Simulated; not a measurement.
A series in volume scale on LiHPd

Results calculated with an electronic-structure code, not measured. Free energy against uniform scaling of the volume at fixed shape and fractions; periodic cell, basis, potentials, k mesh and filling as listed.

The cell before it is scaled or strained (space group P4/mmm, No. 123):
```
LiHPd
1.0
      2.7795     0.0000     0.0000
      0.0000     2.7795     0.0000
      0.0000     0.0000     3.9043
Li H Pd
1 1 1
Direct
  0.50000 0.50000 0.50000
  0.50000 0.50000 0.00000
  0.00000 0.00000 0.00000
```

Settings of every row: functional revPBE; dispersion none; potentials norm-conserving; wave cutoff 1115.7 eV; density cutoff 4462.7 eV; k mesh 8x8x6; k shift 0x0x0; occupations methfessel paxton; smearing width 0.02 eV; spin none.

Limits: coarse k mesh, up to 40 meV an atom off; the cell comes from a prototype or a list of computed structures and needn't be the stable phase.

```csv
row,volume scale,V (Å³/atom),pressure (GPa),energy above lowest point (meV/atom)
1,0.88,8.848,22.35,99.4
2,0.92,9.25,15,52.8
3,0.96,9.652,?,?
4,1,10.054,4.37,6.1
5,1.04,10.457,0.66,0
6,1.08,10.859,-2.44,2.4
7,1.12,11.261,-4.94,11.7
```

Question: what pressure and energy above lowest point should row 3 give?

Worked fit of pressure. Take u = (V_r/V)^(2/3) − 1 with V_r = 10.256 Å³ an atom, which is twice the finite (Eulerian) strain; such expansions in the strain, on which the Birch-Murnaghan equation of state is built, carry the rest volume and the bulk modulus. The shown rows have u = 0.10346, 0.07125, 0.01335, -0.01286, -0.03737, -0.06042. Least squares give pressure = 2.381 + 146.788 × u + 441.76 × u² GPa; a straight line predicts inner rows, each left out in turn, worse (root mean square 1.2 against 0.11 GPa). The rows lie off it by 0.05, -0.08, -0.05, 0.09, 0.05, -0.06 (root mean square 0.065 GPa). The withheld row has u = 0.0413, so the fit gives 2.381 + 146.788 × (0.0413) + 441.76 × (0.0413)² = 9.20 GPa.

The calculation gave 9.11 GPa. The fit lies 0.09 GPa (0.33 % of the column's range) above it; its largest miss of a shown row is 0.09 GPa.

Worked fit of energy above lowest point. Take u = (V_r/V)^(2/3) − 1 with V_r = 10.256 Å³ an atom, which is twice the finite (Eulerian) strain; such expansions in the strain, on which the Birch-Murnaghan equation of state is built, carry the rest volume and the bulk modulus. The shown rows have u = 0.10346, 0.07125, 0.01335, -0.01286, -0.03737, -0.06042. Least squares give energy above lowest point = 1.84 + 229.52 × u + 6643.5 × u² + 2434 × u³ meV/atom; a parabola predicts inner rows, each left out in turn, worse (root mean square 0.42 against 0.023 meV/atom). All shown rows lie on it to the printed digit. Its lowest point lies at u = -0.0174, or V = 10.53 Å³ an atom, and the curvature there gives the bulk modulus at fixed shape and fractions, B = (4/9)(1 + u)² E″(u)/V = 85.1 GPa. Letting shape and atoms relax would as a rule lower it, by much in layered, chain or molecular crystals. The withheld row has u = 0.0413, so the fit gives 1.84 + 229.52 × (0.0413) + 6643.5 × (0.0413)² + 2434 × (0.0413)³ = 22.8 meV/atom.

The calculation gave 22.8 meV/atom. The fit meets it to the printed digit.

Cost: 7 timed runs behind this (inputs of 3 atoms) took 4.8 to 6.8 s of wall time each (median 6.2 s), on one thread (processor not recorded). The program was a development build.
